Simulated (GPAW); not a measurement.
Here is a GPAW 26.7.0 calculation.

The input run.py:

```python
from ase import Atoms
from ase.calculators.mixing import SumCalculator
from ase.filters import FrechetCellFilter
from ase.io import write
from ase.optimize import LBFGS
from dftd3.ase import DFTD3
from gpaw import GPAW, PW, setup_paths

setup_paths.insert(0, '.')

atoms = Atoms(['Hg', 'S'],
              cell=[[0.0, 2.790765, 2.790765],
                    [2.790765, 0.0, 2.790765],
                    [2.790765, 2.790765, 0.0]],
              scaled_positions=[[0.0, 0.0, 0.0],
                                [0.5, 0.5, 0.5]],
              pbc=True)

calc = GPAW(mode=PW(600),
            xc='BLYP',
            kpts={'size': (8, 8, 8), 'gamma': True},
            occupations={'name': 'fermi-dirac', 'width': 0.05},
            nbands=18,
            convergence={'density': 1e-05, 'forces': 0.0001},
            eigensolver='davidson',
            maxiter=150,
            txt='gpaw.txt')
atoms.calc = SumCalculator([calc, DFTD3(method='blyp', damping='d3bj')])
opt = LBFGS(FrechetCellFilter(atoms), trajectory='relax.traj', logfile='-')
done = opt.run(fmax=0.02, steps=60)
calc.write('gs.gpw')
write('result.traj', atoms)
print('Converged:', done)
print('Cell:', atoms.cell.cellpar().round(4))
print('Volume:', round(atoms.get_volume(), 4))
print(atoms.get_scaled_positions().round(5))
```

Potentials or basis: PAW data sets generated in the run's folder for this functional, pw.

The run is started by

```bash
$ gpaw-setup -f BLYP Hg S
$ OMP_NUM_THREADS=1 python run.py
```

(1) Estimate the space group after relaxing (to 0.05 Å).

(2) What does it give for the dispersion energy per atom?

## Answers

(1) Fm-3m (No. 225).

(2) -0.860 eV.

Caveat: the real-space grid changes only in steps as the cell moves.

Time and hardware: the BLYP+D3(BJ) cell relaxation behind this (2 atoms in its input) took 38 s of wall time on one thread of Arm Neoverse V2. The host was shared, so the time is rough.
